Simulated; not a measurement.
Sb: the effect of target pressure

Crystal: Sb.

```
Sb
1.0
     0.00000    2.37124    2.37124
     2.37124    0.00000    2.37124
     2.37124    2.37124    0.00000
Sb
1
Direct
  0.00000 0.00000 0.00000
```

This isn't the form of Sb at room conditions, which is rhombohedral.

Alike in all runs:

```yaml
Program: an electronic-structure code
Task: relaxation of cell and atoms
Functional: PBEsol
Potentials_or_basis: built-in PAW
Cutoff: "420 eV (not typed: the program's choice for these potentials)"
k_mesh: 10 × 10 × 10
Occupations: fermi-dirac, width 0.05 eV
Spin: no spin polarisation
```

Each run relaxes the cell or the atoms first.

```tsv
target pressure	relaxed volume (Å³/atom)
0 GPa	?
2 GPa	25.38
5 GPa	24.45
10 GPa	23.24
20 GPa	21.52
30 GPa	20.32
```

**Question.** What does the run with target pressure 0 GPa give?

**Answer.** Relaxed volume 26.15 Å³/atom.

Worked out: In Murnaghan's law V^(-B') rises as a straight line in P. The other rows fit best with B' = 4.4, V0 = 26.12 Å³/atom and B0 = 65 GPa, which gives 26.12 Å³/atom at 0 GPa, against the run's 26.15.

Caveats: the plane-wave basis is chosen anew once the cell has moved, so the energies of steps on either side of that aren't comparable; the PAW data sets come from PBE, with cores solved anew for the run's functional, which leaves a small shift of forces and pressure; the volume moved by over 15 % (some runs).

Timing: 6 timed runs behind this (PBEsol cell relaxation) took 2.8 to 3.8 s of wall time each (median 3.4 s), on 2 threads of Arm Neoverse V1. Launch command: `dft run input.yaml --threads 2 --pin off --max-ram 5632MiB --backend cpu --events-out ev --progress --plain --runs-dir out`. The hosts were shared, and the program was a development build.
